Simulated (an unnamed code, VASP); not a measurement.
## Two plane-wave programs on SiO2

INCAR

```
PREC = Accurate
ENCUT = 520
EDIFF = 1E-6
ISMEAR = 0
SIGMA = 0.02
LREAL = F
LASPH = T
NELM = 100
ALGO = Normal
ISIF = 2
LWAVE = F
LCHARG = F
GGA = CA
NBANDS = 25
```

KPOINTS

```
Automatic mesh
0
Gamma
  2 2 2
```

Contents of POSCAR:

```
SiO2
1.0
   -2.3885848797      2.4146137571      3.7697606263
    2.3704856368     -2.3478870885      3.7159729780
    2.4211115729      2.3804137817     -3.7274496093
Si O
2 4
Direct
   -0.0307515946     -0.0022305666     -0.0007496808
    0.7266070421      0.2897720004      0.5390523173
    0.9500067252      0.6383290985      0.8484468233
    0.3664321211      0.2330867362      0.3625046623
    0.7375185214      0.1218099156      0.1393711296
    0.8822663358      0.0196771364      0.6449320950
```

Input for the unnamed code:

```yaml
crystal:
  lattice:
    - [-2.3885848797, 2.4146137571, 3.7697606263]
    - [2.3704856368, -2.3478870885, 3.715972978]
    - [2.4211115729, 2.3804137817, -3.7274496093]
  atoms:
    - { symbol: Si, position: [-0.0307515946, -0.0022305666, -0.0007496808] }
    - { symbol: Si, position: [0.7266070421, 0.2897720004, 0.5390523173] }
    - { symbol: O, position: [0.9500067252, 0.6383290985, 0.8484468233] }
    - { symbol: O, position: [0.3664321211, 0.2330867362, 0.3625046623] }
    - { symbol: O, position: [0.7375185214, 0.1218099156, 0.1393711296] }
    - { symbol: O, position: [0.8822663358, 0.0196771364, 0.644932095] }
basis:
  ecutwfc: 420
kpoints:
  mp_grid: { grid: [2, 2, 2] }
hamiltonian:
  xc: lda
scf:
  occupations: { method: gaussian, width: 0.02 }
output:
  forces: true
  stress: true
  eigenvalues: true
```

Change from the starting cell: kmesh displaced: [2, 2, 2] Gamma-centred.

Alike in both runs: task single point; functional LDA; k mesh 2 × 2 × 2; occupations gaussian, width 0.02 eV; no spin polarisation.

|  | VASP | unnamed code |
| --- | --- | --- |
| version | VASP 6.6.1 | unnamed code |
| potentials or method | VASP PAW LDA potentials, release 64 (Si, O) | scalar-relativistic, plane waves, PAW |
| plane-wave cutoff (eV) | 520 | 420 |
| valence electrons in the cell | 32 | 32 |

The unnamed code gave:

```
gap on the k mesh at the Fermi level (eV)       : 5.42
least direct gap on the mesh (eV)               : 5.42
pressure (GPa)                                  : 5.1
largest component of the traceless stress (GPa) : 12.38
rms of the force components (eV/Å)              : 2.826
```

Estimate VASP's values.

gap on the k mesh at the Fermi level (eV): 5.42; least direct gap on the mesh (eV): 5.42; pressure (GPa): 5.5; largest component of the traceless stress (GPa): 12.37; rms of the force components (eV/Å): 2.841.

Atom by atom the forces differ by 0.037 eV/Å (rms over components).

Caveats: the k mesh is coarse (spacing up to 0.92 Å⁻¹), so the values aren't converged; forces of over 1 eV/Å show positions far from the minimum, so gaps and moduli don't describe the material at rest.

Time and hardware:

- unnamed code: 0.9 s of wall time on 1 thread of a virtual AMD Turin (Zen 5), started by `dft run input.yaml --threads 1 --pin off --max-ram 2560MiB --backend cpu --events-out ev --progress --plain --runs-dir out`.

Each run was timed once on a shared host, so it is rough. A time includes anything else that the run computed. The unnamed code was a development build. These times show the scale of the cost.
